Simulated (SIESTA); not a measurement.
## CuNiAu under changes of volume

One of the cells (14.077 Å³/atom); the others are scaled copies at fixed shape and fractional positions:

```
Au Cu Ni
1.0
     2.76401    0.00000    0.00000
    -1.38200    2.39370    0.00000
     0.00000    0.00000    6.38297
Au Cu Ni
1 1 1
Direct
  0.33333 0.66667 0.99786
  0.00000 0.00000 0.35092
  0.66667 0.33333 0.65122
```

The cell comes from a database or a generator and needn't be the stable form of this composition.

- Program: SIESTA 5.4.2
- Functional: PBE
- Potentials or basis: PseudoDojo 0.4 standard (PBE files)
- Basis: DZP (energy shift 0.003 Ry; two zetas on semicore shells)
- Grid cutoff: 800 Ry
- Energy shift: 0.003 Ry
- k mesh: 11 × 11 × 4
- Occupations: fermi-dirac, width 0.05 eV
- Spin: collinear spin, ferromagnetic start
- Starting moments: [0.0, 0.6, 1.0] μB

| volume (Å³/atom) | energy over the lowest point (meV/atom) | pressure (GPa) | moment (μB per cell) | largest force (eV/Å) |
| --- | --- | --- | --- | --- |
| 12.973 | 33.70 | 12.9 | 0.00 | 0.119 |
| 13.249 | 15.41 | 8.6 | 0.00 | 0.087 |
| 13.525 | ? | ? | ? | ? |
| 14.077 | 0.00 | -1.9 | 0.08 | 0.046 |
| 14.353 | 5.97 | -4.2 | 0.28 | 0.032 |
| 14.629 | 15.34 | -6.4 | 0.37 | 0.038 |

What does the run at 13.525 Å³/atom give?

Energy over the lowest point 4.16 meV/atom; pressure 4.8 GPa; moment 0.00 μB per cell; largest force 0.074 eV/Å.

Worked out: A Birch-Murnaghan fit of order 3 (a polynomial in V^(-2/3)) to the other rows has its minimum at 13.90 Å³/atom with B0 = V·E''(V) = 153 GPa and B' = 6.0 at fixed shape and positions, which overstates the stiffness. It gives 4.23 meV/atom at 13.525 Å³/atom, against the run's 4.16, and -dE/dV = 4.5 GPa, against 4.8. A parabola through the other rows of the moment, of slope 0.1 μB per Å³/atom there, gives -0.01 μB, against the run's 0.00.

Energies are extrapolated to zero smearing.

Caveats: short orbitals over semicore shells can move pressures by several GPa; the basis of atomic orbitals isn't converged, which shifts pressures, moduli and gaps.

Timing: 6 timed runs behind this (PBE single point; inputs of 3 atoms) needed 3.2 to 5.3 min of wall time each (median 3.5 min), on one thread of Arm Neoverse V2. Launch command of the longest: `siesta < CuNiAu.fdf > CuNiAu.out 2>&1`. The hosts were shared with other jobs.
